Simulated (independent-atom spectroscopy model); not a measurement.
# NaFeAs: X-ray fluorescence

Material: NaFeAs, density 4.641 g/cm³ (from a DFT-relaxed cell). Simulated primary fluorescence of a thick homogeneous sample (Sherman equation, xraylib cascade cross sections); no secondary enhancement or detector response. Only a fixed set of main lines is modelled (Kα, Kβ; from Sc Lℓ, Lη, Lα, Lβ1-4,6,15, Lγ1-3; from Gd Mα and Mβ, which are rough), and Siegbahn partners within 80 eV are merged at their weighted mean. Lines under 1 keV or 0.3 % are left out.

Input settings:

```yaml
task: "xrf"
elements: ["Na", "Fe", "As"]
counts: [1, 1, 1]
density: 4.641   # g/cm^3
photon_energy: 8.048   # keV
incidence_angle: 45   # deg
take_off_angle: 45   # deg
```

Conditions: 8.048 keV photons, incidence 45°, take-off 45° from the surface.

```
energy (keV)  assignment  relative intensity  depth (μm)
       6.400    Fe Kα1,2               100.0         6.0
       7.058    Fe Kβ1,3                14.9         6.7
```

The depth is the 1/e sampling depth of each line in this geometry.

No peak is listed for Na, As: its lines are not excited, lie outside the range or fall under the cut.
